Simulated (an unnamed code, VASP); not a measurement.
# ZrSi: VASP beside the unnamed code

```
CELL_PARAMETERS angstrom
1.88200 -4.95850 0.00000
1.88200 4.95850 0.00000
0.00000 0.00000 3.74800
ATOMIC_POSITIONS crystal
Zr 0.35440 0.64560 0.75000
Zr 0.64560 0.35440 0.25000
Si 0.07760 0.92240 0.75000
Si 0.92240 0.07760 0.25000
```

Alike in both runs: task single point; functional PBE; k mesh 9 × 9 × 9; occupations fermi-dirac, width 0.08 eV; no spin polarisation.

```csv
,VASP,unnamed code
version,VASP 6.6.1,unnamed code
potentials or method,"VASP PAW PBE potentials, release 64 (Zr_sv, Si), cutoff 520 eV","all-electron LAPW, scalar-relativistic"
```

The unnamed code gave:

| Quantity | Value |
| --- | --- |
| pressure (GPa) | 1.8 |
| largest component of the traceless stress (GPa) | 0.42 |
| rms of the force components (eV/Å) | 0.060 |

Task: What did VASP give for the same quantities?

Result: Pressure (GPa): 1.9; largest component of the traceless stress (GPa): 0.40; rms of the force components (eV/Å): 0.055.

Atom by atom the forces differ by 0.005 eV/Å (rms over components). The unnamed code ran all-electron here, so the differences hold the error of VASP's frozen core and of both bases.
